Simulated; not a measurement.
**KCaSiHO₄, one structure, two calculations**

Cell: a computed structure from the Materials Project (it need not be an observed phase), atoms as given.

```cif
data_KCaSiHO4
_symmetry_space_group_name_H-M 'P2_1'
_symmetry_Int_Tables_number 4
_cell_length_a 5.6081
_cell_length_b 7.5392
_cell_length_c 5.6563
_cell_angle_alpha 90.000
_cell_angle_beta 118.598
_cell_angle_gamma 90.000
loop_
_atom_site_label
_atom_site_type_symbol
_atom_site_symmetry_multiplicity
_atom_site_Wyckoff_symbol
_atom_site_fract_x
_atom_site_fract_y
_atom_site_fract_z
K K 2 a 0.3542 0.7668 0.7208
Ca Ca 2 a 0.9952 0.5151 0.0070
Si Si 2 a 0.6811 0.7546 0.3754
H H 2 a 0.9599 0.9975 0.4649
O9 O 2 a 0.3490 0.7620 0.2159
O11 O 2 a 0.8124 0.7598 0.7056
O13 O 2 a 0.8089 0.5896 0.2820
O15 O 2 a 0.8084 0.9377 0.2936
```

One atom of each set is listed.

First run. All values are calculated (DFT, PBE, plane waves and PAW, scalar-relativistic, 420 eV cutoff, Γ-centred 5×3×5 k-points, Fermi–Dirac smearing 0.02 eV), not measured.

```tsv
site	V_zz (10²¹ V/m²)	η
K	2.58	0.39
Ca	3.08	0.65
Si	3.37	0.41
H	1.83	0.11
O9	4.83	0.47
O11	4.77	0.48
O13	4.81	0.80
O15	9.04	0.88
```

Second run. The same atoms and settings, except that the gradients are read without the response of the frozen cores to their surroundings (frozen_core: stored), which the first run includes.

Problem. Given the first result, estimate the second.

Solution. 

```csv
site,V_zz,η,change of V_zz
K,2.53,0.38,-0.05
Ca,3.07,0.65,-0.01
Si,3.11,0.40,-0.26
H,1.84,0.11,+0.01
O9,4.99,0.47,+0.16
O11,4.93,0.48,+0.16
O13,4.96,0.79,+0.15
O15,9.29,0.88,+0.25
```

The largest change of V_zz is on Si, from 3.37 to 3.11. In per cent, |V_zz| changes by -2 on K, 0 on Ca, -8 on Si, 0 on H, +3 on O (all sites that start above 0.5).

Time and hardware: of two timed runs behind this (inputs of 16 atoms), the shorter took 44 s of wall time and the longer 46 s, on one thread of Arm Neoverse V2. Launch command: `dft run input.yaml --threads 1 --pin off --max-ram 2560MiB --backend cpu --events-out ev --progress --plain --runs-dir out`. The hosts were shared, and the program was a development build.
